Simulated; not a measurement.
**LaIr3B2**

Method: HSE06, scalar-relativistic; no spin polarisation; PAW, 420 eV, Γ-centred 4×4×8 mesh, 0.05 eV Gaussian smearing. The datasets are the program's generated set soft_2.

```cif
data_structure
_symmetry_space_group_name_H-M 'P6/mmm'
_symmetry_Int_Tables_number 191
_cell_length_a 5.6554
_cell_length_b 5.6554
_cell_length_c 2.9528
_cell_angle_alpha 90.000
_cell_angle_beta 90.000
_cell_angle_gamma 120.000
_cell_volume 81.79
loop_
_atom_site_label
_atom_site_type_symbol
_atom_site_symmetry_multiplicity
_atom_site_Wyckoff_symbol
_atom_site_fract_x
_atom_site_fract_y
_atom_site_fract_z
_atom_site_occupancy
La1 La 1 a 0.00000 0.00000 0.00000 1
B1 B 2 c 0.33333 0.66667 0.00000 1
Ir1 Ir 3 g 0.50000 0.00000 0.50000 1
```

The chain of runs began from a cell as deposited in COD, expanded in volume. The relaxation kept the space group but changed the cell's proportions, one axis by 5 % at equal volume, so the results may not describe the measured structure. The database's entry of this formula in the relaxed cell's space group, P6/mmm, has axes of 5.543 × 5.543 × 3.116 Å and 13.82 Å³/atom (1980), the relaxed one 5.655 × 5.655 × 2.953 Å and 13.63.

The cell above was scaled in volume, and shape and atoms were relaxed at each volume within its symmetry. Energies are counted from the cell above.

The volume is at zero pressure for this level.

```
V (Å³/atom)  ΔE (meV/atom)  P from the stress (GPa)
     13.086          19.14                    11.68
     13.359           4.61                     5.52
     13.631           0.00                     0.00
     13.904           4.29                    -4.94
     14.177          16.52                    -9.36
```

Task: Do the energies and the pressures agree? Compare −ΔE/ΔV between neighbouring points (1 meV/Å³ = 0.1602 GPa) with the mean of their pressures.

Result: 
```tsv
interval (Å³/atom)	−ΔE/ΔV (GPa)	mean P (GPa)
13.09 to 13.36	8.5	8.6
13.36 to 13.63	2.7	2.8
13.63 to 13.90	-2.5	-2.5
13.90 to 14.18	-7.2	-7.1
```
They differ by 0.06 GPa at most.

Task: What do the two routes give for V0, B0 and B0′?

Result: A third-order Birch–Murnaghan fit of the energies: V0 = 13.63 Å³/atom, B0 = 261 GPa, B0′ = 4.6. A polynomial of P in ln V, with B = −dP/d ln V at P = 0: V0 = 13.63 Å³/atom, B0 = 261 GPa, B0′ = 4.5.

B0·V0 = 260.8 GPa × 13.63 Å³ = 22.19 eV/atom sets the scale: near the minimum ΔE ≈ ½ B0 V0 x², with x = V/V0 − 1, and a pressure of 2.6 GPa squeezes the volume by about 1 %. At the ends of the curve: x = −4.0 % predicts 17.7 meV/atom and the run gives 19.1; x = +4.0 % predicts 17.8 meV/atom and the run gives 16.5. The curve is steeper than the parabola on the compressed side and flatter on the expanded side: the bulk modulus rises with pressure.

No spin–orbit coupling, a notable omission for heavy elements. Pressures of hybrids are less tightly converged. For a metal under a hybrid functional this mesh is coarse.

Wall time of the runs with 6 atoms in the input, where recorded: HSE06 fixed-volume relaxation (4 runs), 66 s to 3 min each; HSE06 single point, 7.4 min. They ran on 4 threads of Intel Xeon Platinum 8488C (Sapphire Rapids). Launch command: `dft run input.yaml --threads 4 --pin off --max-ram 8192MiB --backend cpu --events-out ev --progress --plain --runs-dir out`. The times give a sense of scale, and aren't a controlled comparison. The hosts were shared, and the program was a development build.
